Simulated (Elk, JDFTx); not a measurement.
# BP: programs and potentials compared

```
P B
1.0
     0.00000    2.26900    2.26900
     2.26900    0.00000    2.26900
     2.26900    2.26900    0.00000
P B
1 1
Cartesian
  3.4035 3.4035 3.4035
  0.0000 0.0000 0.0000
```

Alike in all runs: task single point; functional PBE; k mesh 10 × 10 × 10; occupations fermi-dirac, width 0.05 eV; no spin polarisation; no spin-orbit coupling. Pressure is positive in compression and, in plane waves, holds the error of the finite cutoff.

| program and potentials | plane-wave cutoff (eV) | notes | band gap (eV) | pressure (GPa) |
| --- | --- | --- | --- | --- |
| Elk, all-electron APW+lo | - | - | 1.25 | - |
| JDFTx, PseudoDojo-SR-PBE-0.5-standard | 1034 | - | 1.25 | 0.99 |
| JDFTx, PseudoDojo-SR-PBE-0.5-standard with smoothed tails | 1034 | - | 1.25 | 0.99 |

All agree on the band gap. The runs that give it agree on the pressure. The gap is indirect and read on the mesh alone.

Differences between rows come from potentials, basis sets and numerical settings, since the functional is the same but for its coding. Runs on potential files found faulty are left out.

The matching gaps show that replacing the core electrons with pseudopotentials leaves the band-edge separation of BP essentially intact. This is expected for a light, covalent sp-bonded semiconductor: the boron 1s and phosphorus 2p shells lie far below the valence bands and take little part in bonding, and there is no shallow d shell to treat. Smoothing the potential tails changes neither the gap nor the pressure, so it appears harmless for both at this geometry.

The common value of 1.25 eV nevertheless lies well below the measured indirect gap. The likely cause is the semilocal functional, whose Kohn-Sham gap lacks the derivative discontinuity; agreement between codes therefore confirms the implementation, not the predicted excitation energy. The small positive pressure suggests that the cell is slightly compressed relative to its PBE equilibrium, in line with that functional's usual mild underbinding. With no all-electron pressure for comparison, the agreement in pressure tests the smoothing but not the pseudopotential approximation itself.

Wall time of the runs with 2 atoms in the input: PBE single point in Elk, 13 s on 4 threads. They ran on Arm Neoverse V2 or Intel Xeon Platinum 8259CL (Skylake/Cascade Lake). The times give a sense of scale. The hosts were shared with other jobs, which can slow a run.
